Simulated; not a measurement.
EuNiGe3:

```
CELL_PARAMETERS angstrom
-2.16576 2.16576 4.90648
2.16576 -2.16576 4.90648
2.16576 2.16576 -4.90648
ATOMIC_POSITIONS crystal
Eu 0.00163 0.00163 0.00000
Ge 0.58318 0.58318 0.00000
Ge 0.74737 0.24737 0.50000
Ge 0.24737 0.74737 0.50000
Ni 0.34594 0.34594 0.00000
```

The cell is a database's computed one.

| Quantity | Value |
| --- | --- |
| Program | unnamed code |
| Task | relaxation of cell and atoms |
| Functional | RPBE |
| Dispersion | D3(BJ) |
| Potentials or basis | built-in PAW |
| Cutoff | 420 eV (not typed: the program's choice for these potentials) |
| k mesh | 9 × 9 × 9 |
| Occupations | fermi-dirac, width 0.05 eV |
| Spin | collinear spin, ferromagnetic start |
| Starting moments | [7.0, 0.0, 0.0, 0.0, 1.0] μB |

At the start: volume 18.41 Å³/atom.

Q: Where does the relaxation end?

A: It ends after 6 steps and the volume is 15.10 Å³/atom (-18.0 %); space group I4mm (No. 107, to 0.05 Å); moment 6.68 μB per cell.

Step by step:
| step | energy change (eV) | largest force (eV/Å) | volume (Å³) |
| --- | --- | --- | --- |
| 1 | 0.0000 | 0.1292 | 92.06 |
| 2 | -1.0731 | 0.8708 | 79.39 |
| 3 | -1.1971 | 0.1378 | 75.75 |
| 4 | -1.1991 | 0.0168 | 75.50 |
| 5 | -1.1992 | 0.0090 | 75.50 |
| 6 | -1.1925 | 0.0094 | 75.50 |

Final structure:
```
Eu Ge Ni
1.0
    -2.02322    2.02322    4.61136
     2.02322   -2.02322    4.61136
     2.02322    2.02322   -4.61136
Eu Ge Ni
1 3 1
Direct
  0.99852 0.99852 0.00000
  0.58468 0.58468 0.00000
  0.74614 0.24614 0.50000
  0.24614 0.74614 0.50000
  0.35002 0.35002 0.00000
```

Caveat: the electronic state changed during the relaxation; the volume moved by over 15 %; the plane-wave basis is chosen anew once the cell has moved, so the energies of steps on either side of that aren't comparable; without U or exact exchange the f levels are misplaced, which can shift volumes; pairwise dispersion overbinds metals, which lowers pressure and volume; the PAW data sets come from PBE, with cores solved anew for the run's functional, which leaves a small shift of forces and pressure.

The RPBE+D3(BJ) cell relaxation behind this (5 atoms in its input) took 5.2 min of wall time on 2 threads of AMD EPYC 7R13 (Zen 3), with a peak memory of 0.87 GiB. Command: `dft run input.yaml --threads 2 --pin off --max-ram 5632MiB --backend cpu --events-out ev --progress --plain --runs-dir out`. The host was shared with other jobs. The program was a development build.
